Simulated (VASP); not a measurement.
Input of a VASP 6.6.1 run:

The input POSCAR:

```
RbCl
1.0
    4.0540496253      0.0000000000      0.0000000000
    0.0000000000      4.0540496253      0.0000000000
    0.0000000000      0.0000000000      4.0540496253
Rb Cl
1 1
Direct
    0.0000000000      0.0000000000      0.0000000000
    0.5000000000      0.5000000000      0.5000000000
```

The input INCAR.step1:

```
SYSTEM = RbCl
PREC = Accurate
ENCUT = 520
ISMEAR = 0
SIGMA = 0.05
LREAL = .False.
LASPH = .True.
NELM = 100
NBANDS = 15
GGA = PE
ALGO = Normal
EDIFF = 1E-4
LWAVE = .True.
LCHARG = .False.
```

Contents of INCAR.step2:

```
SYSTEM = RbCl
PREC = Accurate
ENCUT = 520
EDIFF = 1E-6
ISMEAR = 0
SIGMA = 0.05
LREAL = .False.
LASPH = .True.
NELM = 100
ALGO = Normal
ISIF = 2
LWAVE = .False.
LCHARG = .False.
METAGGA = R2SCAN
LMIXTAU = .True.
NBANDS = 15
ISTART = 1
```

The input KPOINTS:

```
regular mesh
0
Gamma
  6 6 6
  0 0 0
```

Potentials or basis: VASP PAW PBE potentials, release 64 (Rb_sv, Cl).

Launch:

```sh
$ cat potpaw_PBE.64/Rb_sv/POTCAR potpaw_PBE.64/Cl/POTCAR > POTCAR
$ cp INCAR.step1 INCAR
$ mpirun -np 1 vasp_std > vasp.out
$ cp INCAR.step2 INCAR
$ mpirun -np 1 vasp_std > vasp.out
```

(1) Estimate the pressure.

(2) Predict the band gap on the k mesh.

Answers

(1) -1.5 GPa.

(2) 5.35 eV, indirect (least direct gap 5.45 eV).

Caveat: the PAW data sets were made with another functional, which shifts forces and pressure a little.

Cost: the r2SCAN single point behind this (2 atoms in its input) took 59 s (wall time) on one MPI rank of Intel Xeon Platinum 8259CL (Skylake/Cascade Lake). The host was shared with other jobs, which can slow a run.
